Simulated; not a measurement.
## Ti on a Ga site in GaAs

These are results of an electronic-structure code, DFT LDA, scalar-relativistic, plane waves, PAW, not measurements. (420 eV cutoff, 3×3×3 k-mesh, Gaussian smearing of 0.02 eV, collinear spin)

Host crystal, relaxed:

```
Ga As
1.0
     0.00000    2.80169    2.80169
     2.80169    0.00000    2.80169
     2.80169    2.80169    0.00000
Ga As
1 1
Cartesian
  0.0000 0.0000 0.0000
  4.2025 4.2025 4.2025
```

Supercell of 32 atoms, rows in host cell vectors: 3 -1 -1; -1 3 -1; -1 -1 3. Atoms relax at the host's cell from a start displaced at random by 0.06 Å near the defect, so other minima may exist. The cell is small, so energies carry finite-size errors of tenths of an eV. The host's Kohn–Sham gap is 0.49 eV.

Defect: Ti on a Ga site set at (0.000, 0.000, 0.000) of the host cell. Before relaxation its nearest neighbours are 4 As at 2.43 Å.

```tsv
charge	moment (μB)	largest move (Å)	atoms near the site
0	1.00	0.03	4 As at 2.45 Å
```

Cost: 2 runs of about 120 core-minutes in all, on Arm Neoverse V2 (shared hosts).